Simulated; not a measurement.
# Nb (bcc type): how the settings move a single-point run

How sensitive is a single-point run of Nb (bcc type) to its settings? A reference run comes first, then one run with altered input.

Program: an electronic-structure code. Level of theory: reference: DFT, PBEsol, PAW with the program's default frozen-core files, scalar-relativistic. These are calculated values, not measurements.

**1. Starting point**

It takes space group Im-3m (No. 229, cubic). The conventional cell has a = 3.274 Å, b = 3.274 Å, c = 3.274 Å, α = 90.00°, β = 90.00°, γ = 90.00°. Nb (site symmetry m-3m) is surrounded by 8 Nb at 2.83 Å.

Structure file:

```xyz
2
Lattice="-1.6368 1.6368 1.6368 1.6368 -1.6368 1.6368 3.2735 3.2735 0.0000" Properties=species:S:1:pos:R:3 pbc="T T T"
Nb    0.0000    0.0000    0.0000
Nb    1.6368    1.6368    1.6368
```

**2. Reference**

input.yaml reads:

```yaml
crystal:
  lattice:
    - [-1.6367665204, 1.6367665204, 1.6367665204]
    - [1.6367665204, -1.6367665204, 1.6367665204]
    - [3.2735330409, 3.2735330409, 0.0]
  atoms:
    - { symbol: Nb, position: [0.0, 0.0, 0.0] }
    - { symbol: Nb, position: [0.5, 0.5, 0.5] }
kpoints:
  mp_grid: { grid: [12, 12, 7] }
scf:
  occupations: { method: fermi_dirac, width: 0.1 }
hamiltonian:
  xc: pbesol
  pseudopotentials: { kind: paw }
output:
  forces: true
  stress: true
  eigenvalues: true
  write_density: true
  write_potential: true
  elf: true
  volumetric_format: npy
```

Launch:

```console
> dft run input.yaml --threads 2 --pin off --max-ram 4096MiB --backend cpu --events-out ev --progress --plain --runs-dir out
```

**3. Variant: mp_grid.grid [18, 18, 10], scf.algorithm density_mixing, hubbard.sites [{species: Nb, l: d, u_eff: 1.0}], hubbard.double_counting fll**

input.yaml, as its differences from that of step 2:

```diff
@@ -9,5 +9,6 @@
 kpoints:
-  mp_grid: { grid: [12, 12, 7] }
+  mp_grid: { grid: [18, 18, 10] }
 scf:
   occupations: { method: fermi_dirac, width: 0.1 }
+  algorithm: density_mixing
 hamiltonian:
@@ -15,2 +16,3 @@
   pseudopotentials: { kind: paw }
+  hubbard: { sites: [{ species: Nb, l: d, u_eff: 1.0 }], double_counting: fll }
 output:
@@ -19,5 +21 @@
   eigenvalues: true
-  write_density: true
-  write_potential: true
-  elf: true
-  volumetric_format: npy
```

Q: Predict the outcome of this session. Wanted: for each run, ending; energy change; pressure; gap; force.

The runs gave:

```tsv
run	ending	energy change	pressure (GPa)	gap (eV)	force (eV/Å)	cycles	time
reference	converged	0	-0.2	0.00	0.00	6	2.8 s
1: mp_grid.grid [18, 18, 10], scf.algorithm density_mixing, hubbard.sites [{species: Nb, l: d, u_eff: 1.0}], hubbard.double_counting fll	converged	+1.23 eV/atom (U changed: no physical gain or loss)	0.5	0.00	0.00	6	11 s
```

Times don't compare one to one where runs were asked for different outputs or read a saved state (see the inputs); cycles may leave out searches for a lower state.

Residual by cycle in the longest SCF loop of each run; runs are numbered as in the table. The quantity is the density residual dr2, in eV.

```tsv
cycle	reference	run 1
1	0.0106	2.55
2	0.00309	0.76
3	2.9e-5	0.0012
4	4.1e-7	9.9e-6
5	4.2e-8	1.6e-7
6	3.9e-9	2.4e-8
```

**Reading.** Changing the k-point mesh, solver and Hubbard U moves the energy by +1.23 eV/atom, and the pressure goes from -0.2 to 0.5 GPa. The U term adds an energy of its own, so the shift says nothing about which run is better. A changed U is a change of model: its shifts are not errors of convergence.

**Sources of the measured values.**

In body-centred cubic niobium, a metal bound largely by its 4d electrons, each atom has eight nearest neighbours and six more one cell edge away. X-ray diffraction on annealed rolled foil gives that edge as a = 3.301 Å [3]. EXAFS on an 8 µm foil treated in vacuum at 900 °C puts the two shells at 2.850 ± 0.005 and 3.289 ± 0.007 Å [1]. The second distance is 0.012 Å below the diffraction edge; vibration across the bond would lengthen an EXAFS distance, so it does not explain the difference. A static lattice should be smaller than one at room temperature, by roughly 0.005 Å from thermal expansion and a little more from zero-point motion.

The metallic Nb 3d₅/₂ level lies at 202.5 eV at 473 K, fitted as a weak component beneath native oxide [2].

The superconducting transition was measured here on films. Resistance gives 7.5 K for a sputtered layer on NbP, against a quoted bulk value of 9.3 K [4], and 8.36 ± 0.03 K for a film on sapphire with the radiation shield closed, or 8.00 K with it open [5]; the sensor sat near the sample and not on the film, so these two readings differ through thermometry rather than through the film itself. The quality factor of a niobium-coated microwave cavity indicates 9 K [6]. Disorder and dissolved oxygen, which both lower the transition temperature, may contribute to the film values below that of the bulk.

Sources

[1] "High-temperature treatments of niobium under high vacuum, dilute air- and nitro­gen-atmospheres as investigated by in situ X-ray absorption spectroscopy" (2021, doi:10.1107/S1600577520013557)
[2] "Selective thermal evolution of native oxide layer in Nb and Nb3Sn-coated SRF grade Nb: An in-situ angular XPS study" (2023, arXiv:2304.06112)
[3] "Mössbauer and X-ray Studies of Radiation-Induced Processes in Nb–Zr Alloys Implanted with 57Fe Ions" (2023, doi:10.3390/ma16103813)
[4] "Conductance spectra of (Nb, Pb, In)/NbP -- superconductor/Weyl semimetal junctions" (2019, arXiv:1908.07359)
[5] "Combined Raman spectroscopy and electrical transport measurements in ultra-high vacuum down to 3.7 K" (2024, arXiv:2410.03271)
[6] "Development and characterization of Nb3Sn/Al2O3 superconducting multilayers for particle accelerators" (2021, doi:10.1038/s41598-021-87119-9)

Of two timed runs behind this (inputs of 2 atoms), the shorter took 2.8 s of wall time and the longer 11 s, on 2 threads of Arm Neoverse V2. The hosts were shared with other jobs. The program was a development build.
